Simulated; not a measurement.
A relaxation computed with an electronic-structure code, from input to last step.

```yaml
crystal:
  lattice:
    - [3.1936957939, -3.1936957939, -3.1936957939]
    - [3.1936957939, -3.1936957939, 3.1936957939]
    - [-3.1936957939, -6.3873915877, 0.0]
  atoms:
    - { symbol: Sb, position: [0.3333333333, 0.3333333333, 0.6666666667] }
    - { symbol: Bi, position: [0.1666666667, 0.1666666667, 0.3333333333] }
    - { symbol: Bi, position: [0.0, 0.0, 0.0] }
    - { symbol: Sb, position: [0.8333333333, 0.8333333333, 0.6666666667] }
    - { symbol: Bi, position: [0.6666666667, 0.6666666667, 0.3333333333] }
    - { symbol: Sb, position: [0.5, 0.5, 0.0] }
basis:
  ecutwfc: 420
kpoints:
  mp_grid: { grid: [8, 8, 6] }
hamiltonian:
  xc: pbe
scf:
  occupations: { method: gaussian, width: 0.1 }
output:
  forces: true
  stress: true
  eigenvalues: true
relax:
  adjacent_minimum: "off"
  f_tol: 0.015
  max_steps: 60
  cell: { stress_tol: 0.15 }
```

```bash
dft run input.yaml --threads 1 --pin off --max-ram 2560MiB --backend cpu --events-out ev --progress --plain --runs-dir out
```

Method: DFT PBE, scalar-relativistic, plane waves, PAW.

Of 5 frames 4 are shown, positions in Å and forces in eV/Å; the SCF threshold varies from step to step. Steps run on the plane waves of an earlier cell, with a Pulay correction in the pressure. The basis is chosen afresh for the last frame, the zero of the energies, and at times for earlier ones too; energy and pressure step there, also at an unchanged geometry.

```xyz
6
Lattice="3.1937 -3.1937 -3.1937 3.1937 -3.1937 3.1937 -3.1937 -6.3874 0.0000" Properties=species:S:1:pos:R:3:forces:R:3 pbc="T T T" step=1 free_energy_over_end_meV_per_atom=6.62 pressure_GPa=0.21
Sb    0.0000   -6.3874    0.0000   -0.0077   -0.2052    0.0000
Bi    0.0000   -3.1937    0.0000   -0.0088   -0.2410    0.0000
Bi    0.0000    0.0000    0.0000    0.2479    0.2478    0.0000
Sb    3.1937   -9.5811    0.0000   -0.2104   -0.0053    0.0000
Bi    3.1937   -6.3874    0.0000   -0.2411   -0.0109    0.0000
Sb    3.1937   -3.1937    0.0000    0.2201    0.2146    0.0000
6
Lattice="3.2025 -3.2011 -3.2017 3.2025 -3.2011 3.2017 -3.1995 -6.3993 0.0000" Properties=species:S:1:pos:R:3:forces:R:3 pbc="T T T" step=2 free_energy_over_end_meV_per_atom=1.39 pressure_GPa=-0.17
Sb   -0.0014   -6.4744    0.0000   -0.0081    0.0678    0.0000
Bi   -0.0024   -3.2804    0.0000    0.0130    0.0894    0.0000
Bi    0.0594    0.0604    0.0000   -0.1353   -0.1223    0.0000
Sb    3.1553   -9.5780    0.0000    0.0746    0.0058    0.0000
Bi    3.1467   -6.3817    0.0000    0.1117    0.0386    0.0000
Sb    3.2559   -3.1501    0.0000   -0.0559   -0.0793    0.0000
6
Lattice="3.1961 -3.1933 -3.1979 3.1961 -3.1933 3.1979 -3.2027 -6.3932 0.0000" Properties=species:S:1:pos:R:3:forces:R:3 pbc="T T T" step=3 free_energy_over_end_meV_per_atom=0.08 pressure_GPa=-0.03
Sb   -0.0131   -6.4475    0.0000   -0.0037   -0.0077    0.0000
Bi    0.0017   -3.2572    0.0000    0.0018    0.0136    0.0000
Bi    0.0335    0.0389    0.0000   -0.0190   -0.0230    0.0000
Sb    3.1601   -9.5657    0.0000   -0.0010    0.0012    0.0000
Bi    3.1494   -6.3672    0.0000    0.0105    0.0055    0.0000
Sb    3.2434   -3.1543    0.0000    0.0115    0.0104    0.0000
6
Lattice="3.1919 -3.1888 -3.1979 3.1919 -3.1888 3.1979 -3.2083 -6.3941 0.0000" Properties=species:S:1:pos:R:3:forces:R:3 pbc="T T T" step=5 free_energy_over_end_meV_per_atom=0.00 pressure_GPa=0.00
Sb   -0.0260   -6.4453    0.0000    0.0026   -0.0088    0.0000
Bi    0.0040   -3.2555    0.0000    0.0005    0.0084    0.0000
Bi    0.0251    0.0332    0.0000   -0.0039   -0.0094    0.0000
Sb    3.1546   -9.5599    0.0000   -0.0027    0.0091    0.0000
Bi    3.1378   -6.3585    0.0000   -0.0015   -0.0078    0.0000
Sb    3.2470   -3.1462    0.0000    0.0050    0.0085    0.0000
```

Time: 6.9 min on 1 thread of Intel(R) Xeon(R) Platinum 8488C (Sapphire Rapids) (shared host), peak memory 1.1 GiB.

Spin–orbit coupling is left out, which can shift energies with elements as heavy as these.